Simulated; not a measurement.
Computed properties of BiF3

```
CELL_PARAMETERS angstrom
0.00000 2.89265 2.89265
2.89265 0.00000 2.89265
2.89265 2.89265 0.00000
ATOMIC_POSITIONS crystal
Bi 0.00000 0.00000 0.00000
F 0.50000 0.50000 0.50000
F 0.25000 0.25000 0.25000
F 0.75000 0.75000 0.75000
```

Atoms are numbered in the order listed.

The geometry is COD entry 7202529, unchecked; take it as a test cell.

Spin–orbit coupling is left out, though it moves levels of the heavy atoms by tenths of an eV or more.

Levels of theory: DFT, LDA, all-electron LAPW, scalar-relativistic; DFT, LDA, PAW with the program's default frozen-core files, scalar-relativistic.

For LAPW: a Γ-centred 8×8×8 k mesh, Fermi–Dirac smearing of 0.01 eV, basis error target 0.5 meV/atom, no spin polarisation. PAW takes a cutoff of 420 eV at this cell (files made with PBE, cores remade for this functional). The runs share mesh, smearing and spin set-up. Values come from LAPW unless marked.

```yaml
Pressure_at_this_cell: -11.24 GPa
Band_gap: 3.80 eV, indirect from W (0.5, 0.25, 0.75) to the line Γ–X (0.5, 0, 0.5)
Smallest_direct_gap_on_the_path: 3.97 eV
Löwdin_charges_with_0.14_e_of_the_cell_spilling_out_of_the_atomic_basis_so_their_sizes_and_signs_hang_on_that_basis: Bi1 1.67, F2 -0.59, F3 -0.47 e
Bader_charges_from_the_PAW_run: Bi1 +2.19, F2 -0.74, F3 -0.73 e
Volume_per_atom: 12.10 Å³
```

Timing: of two timed runs behind this (inputs of 4 atoms), the shorter needed 25 s of wall time and the longer 46 s, on one thread of Arm Neoverse V1. Launch command: `dft run input.yaml --threads 1 --pin off --max-ram 4096MiB --backend cpu --events-out ev --progress --plain --runs-dir out`. The hosts were shared, and the program was a development build.
